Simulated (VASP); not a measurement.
# Bi₂Se₃, self-consistent run: which settings are enough?

Bi₂Se₃, sheet, 5 atoms in the cell. RevPBE; PAW potentials Se, Bi_d (PBE set). VASP 6.6.1. The cell is changed on purpose: last atom moved by 0.08 Å along z.

Wanted: energy within 10 meV/atom.

What the run is for: energy.

Caution: the series after EDIFF ran at its loose choice, so their scatter is partly unfinished convergence.

POSCAR:
```
Bi2Se3
1.0
    4.1430000000      0.0000000000      0.0000000000
    2.0715000000      3.5879432479      0.0000000000
    0.0000000000      0.0000000000     22.9661842666
Se Bi
3 2
Direct
    0.0000000000      0.0000000000      0.5000000000
    0.3333333300      0.3333333300      0.6516617700
    0.6666666700      0.6666666700      0.3483382300
    0.3333333300      0.3333333300      0.4158773900
    0.6666666700      0.6666666700      0.5876060000
```

The series start from Plane-wave cutoff (eV): 320; k-point mesh: 6 × 6 × 1; Precision mode (PREC): Accurate; Electronic threshold (eV): 1e-6; Bands in all (NBANDS): 37; Aspherical gradient terms in the spheres (LASPH): yes; Electronic algorithm: ALGO=Normal; Delay and inner steps: defaults; Support grid and gradient cutoff: ADDGRID=False GGA_COMPAT=False; Density mixing: defaults. Each series keeps the choices made before it, and each single choice may use up half of a tolerance.

## Plane-wave cutoff (eV)

| Plane-wave cutoff (eV) | Energy less reference (meV/atom) | SCF iterations |
|---|---|---|
| 240 | 3 | 21 |
| 280 | 1 | 22 |
| 320 | 1 | 21 |
| 370 | 1 | 22 |
| 440 | 0 | 21 |
| 550 (reference) | 0 | 21 |

Chosen: 240, the loosest value from which every tighter one stays within half of the tolerance.

## k-point mesh

| k-point mesh | Energy less reference (meV/atom) | SCF iterations |
|---|---|---|
| 2 × 2 × 1 | 157 | 22 |
| 3 × 3 × 1 | 0 | 21 |
| 4 × 4 × 1 | -3 | 21 |
| 5 × 5 × 1 | 0 | 21 |
| 6 × 6 × 1 | 1 | 21 |
| 8 × 8 × 1 | 1 | 21 |
| 10 × 10 × 1 (reference) | 0 | 21 |

Chosen: 3 × 3 × 1.

## Precision mode (PREC)

| Precision mode (PREC) | Energy less reference (meV/atom) | SCF iterations | Time (s) |
|---|---|---|---|
| SingleN | -19 | 21 | 16 |
| Normal | -2 | 21 | 15 |
| Accurate (reference) | 0 | 21 | 28 |

Chosen: Normal.

## Electronic threshold (eV)

| Electronic threshold (eV) | Energy less reference (meV/atom) | SCF iterations | Time (s) |
|---|---|---|---|
| 0.001 | 0 | 10 | 8.3 |
| 0.0001 | 0 | 14 | 11 |
| 1e-5 | 0 | 17 | 14 |
| 1e-6 | 0 | 21 | 15 |
| 1e-7 | 0 | 23 | 18 |
| 1e-8 (reference) | 0 | 25 | 21 |

Chosen: 0.001.

## Bands in all (NBANDS)

| Bands in all (NBANDS) | Energy less reference (meV/atom) | SCF iterations |
|---|---|---|
| 25 | 0 | 11 |
| 26 | 0 | 11 |
| 28 | 0 | 11 |
| 30 | 0 | 10 |
| 37 | 0 | 10 |
| 50 (reference) | 0 | 10 |

Chosen: 25.

## Aspherical gradient terms in the spheres (LASPH)

| Aspherical gradient terms in the spheres (LASPH) | Energy less reference (meV/atom) | SCF iterations | Time (s) |
|---|---|---|---|
| no | 1 | 11 | 4.9 |
| yes (reference) | 0 | 11 | 7.6 |

Chosen: no.

## Electronic algorithm

| Electronic algorithm | Energy less reference (meV/atom) | SCF iterations | Time (s) |
|---|---|---|---|
| ALGO=Normal | 0 | 11 | 4.9 |
| ALGO=Fast | 0 | 12 | 5.1 |
| ALGO=VeryFast | 0 | 18 | 5.7 |
| ALGO=All ISEARCH=1 | 0 | 14 | 5.2 |
| ALGO=All ISEARCH=0 | 0 | 14 | 6.5 |
| ALGO=Damped TIME=0.4 | no result | 120 | 27 |
| ALGO=Damped TIME=0.1 | 0 | 33 | 9.5 |

Chosen: ALGO=Normal; no other choice that stays within half of the tolerance saves 30 % of the time.

## Delay and inner steps

| Delay and inner steps | Energy less reference (meV/atom) | SCF iterations | Time (s) |
|---|---|---|---|
| defaults | 0 | 11 | 4.9 |
| NELMDL=-2 | 0 | 10 | 6.2 |
| NELMDL=-8 | 0 | 14 | 9.7 |
| NELMDL=-12 | 0 | 18 | 11 |
| NRMM=2 | 0 | 11 | 6.5 |
| NRMM=6 | 0 | 11 | 7.9 |
| WEIMIN=0.001 | 0 | 11 | 7.8 |

Chosen: defaults.

## Support grid and gradient cutoff

| Support grid and gradient cutoff | Energy less reference (meV/atom) | SCF iterations | Time (s) |
|---|---|---|---|
| ADDGRID=False GGA_COMPAT=False | 0 | 11 | 4.9 |
| ADDGRID=True GGA_COMPAT=False | 0 | 11 | 12 |
| ADDGRID=False GGA_COMPAT=True | 0 | 11 | 8.6 |

Chosen: ADDGRID=False GGA_COMPAT=False.

## Density mixing

| Density mixing | Energy less reference (meV/atom) | SCF iterations | Time (s) |
|---|---|---|---|
| defaults | 0 | 11 | 4.9 |
| AMIN=0.01 | 0 | 10 | 8.8 |
| AMIX=0.2 AMIN=0.01 | 0 | 11 | 7.9 |
| BMIX=3.0 AMIN=0.01 | 0 | 11 | 7.7 |
| AMIX=0.1 BMIX=0.0001 | 0 | 14 | 8.9 |
| AMIX=0.8 | 0 | 11 | 7.7 |
| MIXPRE=2 | 0 | 11 | 7.3 |

Chosen: defaults.

## All choices together

| Input | Energy less reference (meV/atom) |
|---|---|
| the program's defaults (naive) | -1 |
| chosen settings | 2 |
| reference settings throughout | 0 |

The tolerance is met.

## The input

INCAR:
```
SYSTEM = Bi2Se3
GGA = RE
LDIPOL = .TRUE.
IDIPOL = 3
DIPOL = 0.5 0.5 0.501
ISMEAR = 0
SIGMA = 0.03
LWAVE = .FALSE.
LCHARG = .FALSE.
ISIF = 0
PREC = Normal
LASPH = .FALSE.
LREAL = .FALSE.
ALGO = Normal
EDIFF = 0.001
NELM = 120
GGA_COMPAT = .FALSE.
ENCUT = 240
EFERMI = MIDGAP
NBANDS = 25
ADDGRID = .FALSE.
```

KPOINTS:
```
Automatic mesh
0
Gamma
  3 3 1
  0 0 0
```

Commands:
```
cat potpaw_PBE.64/Se/POTCAR potpaw_PBE.64/Bi_d/POTCAR > POTCAR
mpirun -np 1 vasp_std > vasp.out
```

The naive input happens to agree within the tolerance here, in 5.9 s.

Limits: The sheet's bonds weren't relaxed.

The chosen input took VASP 6.6.1 4.9 s on 1 core (Intel Xeon Platinum 8375C @ 2.90GHz (Ice Lake)), a shared host.

## An input that fails: tetrahedra on too few k points

VASP's message: IBZKPT: tetrahedron method fails for NKPT<4. NKPT = 1.

k mesh: 6 × 6 × 1 becomes 1 × 1 × 1.

Changes against the starting input:
```
- ISMEAR = 0
- NELM = 120
+ ISMEAR = -5
+ NELM = 63
```
